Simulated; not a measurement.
Here is an input file for SnS2, space group I-42d. Write the same calculation for the Python package.

```yaml
crystal:
  lattice:
    - [-2.96325, 2.96325, 4.91112]
    - [2.96325, -2.96325, 4.91112]
    - [2.96325, 2.96325, -4.91112]
  atoms:
    - { symbol: Sn, position: [0.75, 0.25, 0.5] }
    - { symbol: Sn, position: [0.0, 0.0, 0.0] }
    - { symbol: S, position: [0.875, 0.88026, 0.50526] }
    - { symbol: S, position: [0.11974, 0.625, 0.99474] }
    - { symbol: S, position: [0.375, 0.36974, 0.49474] }
    - { symbol: S, position: [0.63026, 0.125, 0.00526] }
kpoints:
  mp_grid: { grid: [6, 6, 6], shift: [0.0, 0.0, 0.0] }
  band_path:
    path:
      - [0.0, 0.0, 0.0]
      - [0.0, 0.0, 0.5]
      - [0.25, 0.25, 0.25]
      - [0.0, 0.5, 0.0]
      - [0.0, 0.0, 0.0]
      - [0.5, 0.5, -0.5]
    npoints: 10
hamiltonian:
  xc: pbesol
scf:
  n_extra_bands: 6
  occupations: { method: fixed }
output:
  eigenvalues: true
```

The program run on that file:
```console
$ dft run input.yaml --threads 1 --pin off --max-ram 3072MiB --backend cpu --events-out ev --progress --plain --runs-dir out
scf.n_extra_bands = 6 over 26 filled bands (N_el = 52.0): the run solves 32 bands
Engine: dft, aarch64-unknown-linux-gnu
Pseudopotentials: kind: paw
Pseudopotential: Sn, paw, valence charge 14, recommended cutoff 420 eV (normal), Sn.paw
Pseudopotential: S, paw, valence charge 6, recommended cutoff 420 eV (normal), S.paw
Functional definition: PBEsol
  exchange = pbesol_x
  correlation = pbesol_c
Crystal: 6 atoms, lattice volume = 172.495 Å³
Basis set: ecut = 420 eV, 3365 PW (Γ)
Bands: 32, of which v1, the nominal top of the filled ones, is band 26 counted from 1 (25 counted from 0)
Symmetry: 8 space group operations
Space group: I-42d (ITA 122), of the structure as read, at distance tolerance 5.6e-5 Å
k-points: 30 of 216 (time reversal used)
Non-local potential: Sn, projectors of the file, l = 0: 2, l = 1: 2, l = 2: 2, l = 3: 2
Non-local potential: S, projectors of the file, l = 0: 2, l = 1: 2, l = 2: 2
PAW form: soft (Blöchl's): semilocal exchange-correlation on the pseudo side does not see the compensation charge
PAW frozen core: Sn, regenerated for the run's functional, and the local potential with it (the file was generated under x = pbe(κ = 0.804, μ = 0.2195149727645171), c = pbe(β = 0.06672455060314922))
PAW frozen core: S, regenerated for the run's functional, and the local potential with it (the file was generated under x = pbe(κ = 0.804, μ = 0.2195149727645171), c = pbe(β = 0.06672455060314922))
PAW one-centre angular grid: Sn, 590 points (default); XC on 64 Gauss nodes
PAW one-centre angular grid: S, 110 points (default); XC on 64 Gauss nodes
Initial density: superposition of atomic densities (neutral atoms: chi_scale 0, normalization atom), corrected by the library's trained network
Initial wavefunctions: pseudopotential atomic-orbital guess
Functional: x = pbesol(κ = 0.804, μ = 0.12345679012345678), c = pbesol(β = 0.046)
SCF iter   1: F=—  HF=-15440.943727 eV  |F-HF|=—  |Δ(HF+E_count)|=         —  Δρ=4.38e-3  dr2=5.92e-2  ethr=1.77e-3  ⟨swp⟩=5.1  Hψ=3700  notcnv=0  defer=120
preconditioner: auto → Resta (q_TF=auto, 2.234 Å⁻¹)  ε∞=2.8  [insulator: Δε(μ)=1.815 eV  Ē_g=15.049 eV  n_scr=34 (ndim 8)  ℏωp=20.4 eV  f_vac=0.063  ε∞_Penn≈2.8]
SCF iter   2: F=—  HF=-15440.926820 eV  |F-HF|=—  |Δ(HF+E_count)|=   1.69e-2  Δρ=1.64e-3  dr2=4.67e-3  ethr=1.14e-4  ⟨swp⟩=2.1  Hψ=1578  notcnv=0  defer=120
SCF iter   3: F=—  HF=-15440.925922 eV  |F-HF|=—  |Δ(HF+E_count)|=   8.98e-4  Δρ=4.68e-4  dr2=4.52e-4  ethr=8.99e-6  ⟨swp⟩=2.0  Hψ=1755  notcnv=0  defer=120
SCF iter   4: F=—  HF=-15440.926079 eV  |F-HF|=—  |Δ(HF+E_count)|=   1.57e-4  Δρ=2.06e-4  dr2=8.55e-5  ethr=8.68e-7  ⟨swp⟩=2.1  Hψ=1283  notcnv=0  defer=120
SCF iter   5: F=—  HF=-15440.926212 eV  |F-HF|=—  |Δ(HF+E_count)|=   1.33e-4  Δρ=2.94e-5  dr2=1.58e-6  ethr=1.64e-7  ⟨swp⟩=2.0  Hψ=1341  notcnv=0  defer=64
SCF iter   6: F=-15440.926215 eV  HF=-15440.926215 eV  |F-HF|=6.90e-8  |Δ(HF+E_count)|=   2.92e-6  Δρ=6.55e-6  dr2=8.87e-8  ethr=1.92e-10  ⟨swp⟩=9.3  Hψ=4647  notcnv=0
SCF 1 converged in 6 iterations: F = -15440.926215 eV  dr2 = 8.87e-8
  greatest PAW one-centre occupation: 0.992 electrons in one spin orbital (limit 2), on the Sn atom at site 1 (counted from 0), in its partial waves of l = 2
NSCF: frozen V_eff on 51 k-points
SCF converged after 6 iterations
Free energy (F): -15440.926215 eV
Harris-Foulkes:  -15440.926215 eV  (|F-HF|=6.90e-8)
Internal energy: -15440.926215 eV  (E = F + TS)
E sigma→0 (E₀):  -15440.926215 eV
Fermi energy:    3.674670 eV
--- Per-component energies (eV) ---
  E_band       = -380.348662
  E_kinetic    = 796.663722
  E_local      = -3570.568066  (includes V_loc(G=0)·N_el)
  E_nonlocal   = 57.810804
  E_hartree    = 1808.067740
  E_xc         = -1136.774010
  E_vxc        = -535.789752  (∫ρ·V_xc dr)
  E_paw        = -10476.696109  (= ΣΔE_a)
  E_vpaw       = -744.600680  (= ΣTr[D̂ρ^β])
  E_aug_tail   = 0.000006  (compensation charges beyond the density's cutoff)
  E_ewald      = -2920.247778
  E_core_change = 0.817477  (= ΣΔE_core)
  E_smearing   = -0.000000  (= −TS)
  E_closure    = 0.000000  (closes the sum)
  Σ components = -15440.926215   (vs F -15440.926215, Δ=0.00e0)
--- Band table (eV; the first three rows and the last of 30) ---
  k-point 0: bands = ["-17.3210", "-17.2941", "-17.2941", "-17.2672", "-17.2360", "-17.2360", "-17.1917", "-17.1892", "-17.1703", "-17.1686", "-9.3966", "-7.6403", "-7.6403", "-7.3221", "-3.7346", "-0.9278", "-0.1159", "-0.1159", "0.6745", "0.9566", "2.2564", "2.2564", "2.2961", "3.4112", "3.4112", "3.6747", "5.5224", "6.7031", "6.9265", "8.8489", "8.8489", "9.7869"]
  k-point 1: bands = ["-17.3198", "-17.2958", "-17.2898", "-17.2667", "-17.2398", "-17.2394", "-17.1884", "-17.1879", "-17.1715", "-17.1692", "-9.2813", "-7.7807", "-7.6719", "-7.3712", "-3.5828", "-1.3487", "-0.0392", "0.2535", "0.8815", "0.8875", "2.2651", "2.2866", "2.4827", "3.0303", "3.3742", "3.4623", "5.9907", "6.7411", "7.3493", "8.5945", "9.0093", "9.6533"]
  k-point 2: bands = ["-17.3156", "-17.3011", "-17.2790", "-17.2648", "-17.2482", "-17.2477", "-17.1844", "-17.1815", "-17.1749", "-17.1712", "-8.9652", "-8.1136", "-7.7118", "-7.5159", "-3.2012", "-2.0193", "0.2659", "0.6041", "0.7474", "1.3080", "1.9176", "2.3583", "2.8441", "3.0443", "3.2597", "3.4026", "6.2660", "6.5363", "7.8026", "8.4144", "8.9285", "9.3692"]
  k-point 29: bands = ["-17.3019", "-17.3019", "-17.2940", "-17.2940", "-17.2270", "-17.2270", "-17.1885", "-17.1885", "-17.1720", "-17.1720", "-8.5541", "-8.5541", "-7.6996", "-7.6996", "-2.4729", "-2.4729", "0.5874", "0.5874", "1.8143", "1.8143", "2.0116", "2.0116", "2.2347", "2.2347", "3.3059", "3.3059", "6.3031", "6.3031", "7.0267", "7.0267", "8.3279", "8.3279"]
```

`sns2_bands.py`:
```python
import logging
import sys

import dft as az
import numpy as np
from pymatgen.core import Lattice, Structure
from pymatgen.io.ase import AseAtomsAdaptor

logging.basicConfig(stream=sys.stdout, format="%(levelname)s:%(name)s:%(message)s")
log = logging.getLogger("sns2")
log.setLevel(logging.INFO)

FILLING = "fixed"
XC = "PBEsol"
MESH = (6, 6, 6)
N_EMPTY = 6

pmg_structure = Structure(
    Lattice([(-2.96325, 2.96325, 4.91112), (2.96325, -2.96325, 4.91112), (2.96325, 2.96325, -4.91112)]),
    ["Sn", "Sn", "S", "S", "S", "S"],
    [
        (0.75, 0.25, 0.5),
        (0.0, 0.0, 0.0),
        (0.875, 0.88026, 0.50526),
        (0.11974, 0.625, 0.99474),
        (0.375, 0.36974, 0.49474),
        (0.63026, 0.125, 0.00526),
    ],
)
crystal = az.Crystal.from_ase(AseAtomsAdaptor.get_atoms(pmg_structure))

path = [
    ("G", (0.0, 0.0, 0.0)),
    ("X", (0.0, 0.0, 0.5)),
    ("P", (0.25, 0.25, 0.25)),
    ("N", (0.0, 0.5, 0.0)),
    ("G", (0.0, 0.0, 0.0)),
    ("M", (0.5, 0.5, -0.5)),
]
job = (
    crystal.calculation()
    .occupations(FILLING)
    .functional(XC)
    .kpoints(*MESH, center="gamma")
    .band_structure([point for _, point in path], intervals=10)
    .scf(extra_bands=N_EMPTY)
    .band_table()
)
planned = job.session().plan(threads=1)
facts = planned.describe()
print("plan:", facts["n_bands"], "bands,", len(facts["kpoints_frac"]), "k-points, plane waves", facts["n_pw_range"], "grid", facts["fft_dense"])
done = planned.execute()
r = done.report

for key in ("converged", "n_iterations", "n_electrons", "n_kpoints", "n_pw", "n_symmetry_ops", "free_energy_ev", "fermi_energy_ev"):
    log.info(f"{key:18s} {r[key]}")

eps, occ = np.array(r["eigenvalues_ev"]), np.array(r["occupations"])
wk = np.tile(r["kweights"], len(eps) // len(r["kweights"]))
log.info(f"sum of w f eps = {wk @ (eps * occ).sum(axis=1):.4f} eV, reported band energy {r['components']['e_band']:.4f} eV")

bands = done.band_structure()
fermi = bands.fermi_energy_ev
log.info(f"zero of the bands: {fermi:.3f} eV, the Fermi level found on the SCF mesh")
levels = bands.channels[0].eigenvalues_ev - fermi
filled = round(r["n_electrons"]) // 2
valence, conduction = levels[:, filled - 1], levels[:, filled]
log.info("k (fractions)              top valence  bottom conduction (eV)")
for k, lo, hi in zip(bands.kpoints_frac, valence, conduction):
    log.info(f"{k[0]:7.3f} {k[1]:7.3f} {k[2]:7.3f} {lo:12.3f} {hi:13.3f}")
log.info(f"on this path: least direct gap {np.min(conduction - valence):.3f} eV, least gap {conduction.min() - valence.max():.3f} eV")
```

`python sns2_bands.py` gives:
```text
DeckWarning: basis.ecutwfc = 420 eV, auto-derived from the records' recommended cutoffs: set by Sn (normal level)
plan: 32 bands, 30 k-points, plane waves [3328, 3390] grid [45, 45, 45]
INFO:sns2:converged          True
INFO:sns2:n_iterations       6
INFO:sns2:n_electrons        52.0
INFO:sns2:n_kpoints          30
INFO:sns2:n_pw               3365
INFO:sns2:n_symmetry_ops     8
INFO:sns2:free_energy_ev     -15440.926215007254
INFO:sns2:fermi_energy_ev    3.6746696926968196
INFO:sns2:sum of w f eps = -380.3487 eV, reported band energy -380.3487 eV
INFO:sns2:zero of the bands: 3.675 eV, the Fermi level found on the SCF mesh
INFO:sns2:k (fractions)              top valence  bottom conduction (eV)
INFO:sns2:  0.000   0.000   0.000        0.000         1.848
INFO:sns2:  0.000   0.000   0.050       -0.019         1.910
INFO:sns2:  0.000   0.000   0.100       -0.078         2.065
INFO:sns2:  0.000   0.000   0.150       -0.174         2.255
INFO:sns2:  0.000   0.000   0.200       -0.296         2.426
INFO:sns2:  0.000   0.000   0.250       -0.311         2.546
INFO:sns2:  0.000   0.000   0.300       -0.294         2.595
INFO:sns2:  0.000   0.000   0.350       -0.259         2.580
INFO:sns2:  0.000   0.000   0.400       -0.216         2.527
INFO:sns2:  0.000   0.000   0.450       -0.183         2.479
INFO:sns2:  0.000   0.000   0.500       -0.177         2.478
INFO:sns2:  0.025   0.025   0.475       -0.181         2.480
INFO:sns2:  0.050   0.050   0.450       -0.192         2.486
INFO:sns2:  0.075   0.075   0.425       -0.210         2.495
INFO:sns2:  0.100   0.100   0.400       -0.234         2.507
INFO:sns2:  0.125   0.125   0.375       -0.263         2.521
INFO:sns2:  0.150   0.150   0.350       -0.294         2.534
INFO:sns2:  0.175   0.175   0.325       -0.328         2.546
INFO:sns2:  0.200   0.200   0.300       -0.360         2.556
INFO:sns2:  0.225   0.225   0.275       -0.387         2.562
INFO:sns2:  0.250   0.250   0.250       -0.399         2.565
INFO:sns2:  0.225   0.275   0.225       -0.375         2.535
INFO:sns2:  0.200   0.300   0.200       -0.337         2.517
INFO:sns2:  0.175   0.325   0.175       -0.297         2.516
INFO:sns2:  0.150   0.350   0.150       -0.263         2.534
INFO:sns2:  0.125   0.375   0.125       -0.238         2.571
INFO:sns2:  0.100   0.400   0.100       -0.223         2.622
INFO:sns2:  0.075   0.425   0.075       -0.217         2.681
INFO:sns2:  0.050   0.450   0.050       -0.217         2.736
INFO:sns2:  0.025   0.475   0.025       -0.219         2.775
INFO:sns2:  0.000   0.500   0.000       -0.220         2.789
INFO:sns2: -0.000   0.450   0.000       -0.212         2.770
INFO:sns2:  0.000   0.400   0.000       -0.196         2.719
INFO:sns2:  0.000   0.350  -0.000       -0.180         2.646
INFO:sns2:  0.000   0.300   0.000       -0.162         2.552
INFO:sns2:  0.000   0.250   0.000       -0.138         2.437
INFO:sns2:  0.000   0.200   0.000       -0.112         2.300
INFO:sns2:  0.000   0.150  -0.000       -0.085         2.149
INFO:sns2: -0.000   0.100   0.000       -0.054         2.002
INFO:sns2:  0.000   0.050  -0.000       -0.019         1.891
INFO:sns2:  0.000   0.000   0.000        0.000         1.848
INFO:sns2:  0.050   0.050  -0.050       -0.047         1.894
INFO:sns2:  0.100   0.100  -0.100       -0.173         2.015
INFO:sns2:  0.150   0.150  -0.150       -0.330         2.174
INFO:sns2:  0.200   0.200  -0.200       -0.365         2.336
INFO:sns2:  0.250   0.250  -0.250       -0.392         2.471
INFO:sns2:  0.300   0.300  -0.300       -0.404         2.561
INFO:sns2:  0.350   0.350  -0.350       -0.401         2.604
INFO:sns2:  0.400   0.400  -0.400       -0.388         2.615
INFO:sns2:  0.450   0.450  -0.450       -0.374         2.616
INFO:sns2:  0.500   0.500  -0.500       -0.369         2.628
INFO:sns2:on this path: least direct gap 1.848 eV, least gap 1.848 eV
```
(Warnings from the package without file and line.)

What to keep in mind:
- Absolute energies stand on the zero of these potentials, so only differences at equal settings mean something. A total without «per atom» is that of the whole cell that was run.
- Semilocal gaps usually lie well under measured ones.
- The computed bands are complete only to about 4.7 eV above the Fermi level.
- With fixed filling the reported Fermi level is the top filled level among the k-points of the SCF.
- An absolute Fermi energy rests on an arbitrary zero of the periodic potential and has no direct meaning.
- The structure comes from a database of computed cells and needn't be a stable or known phase.
- Gaps and levels are Kohn-Sham values on a finite set of k-points, without spin-orbit coupling.
- It ran for 28 s on 1 thread of Arm Neoverse V1, on a shared host, peak memory 0.54 GiB.

(Lines on the test bed's own set-up are left out of the output.)
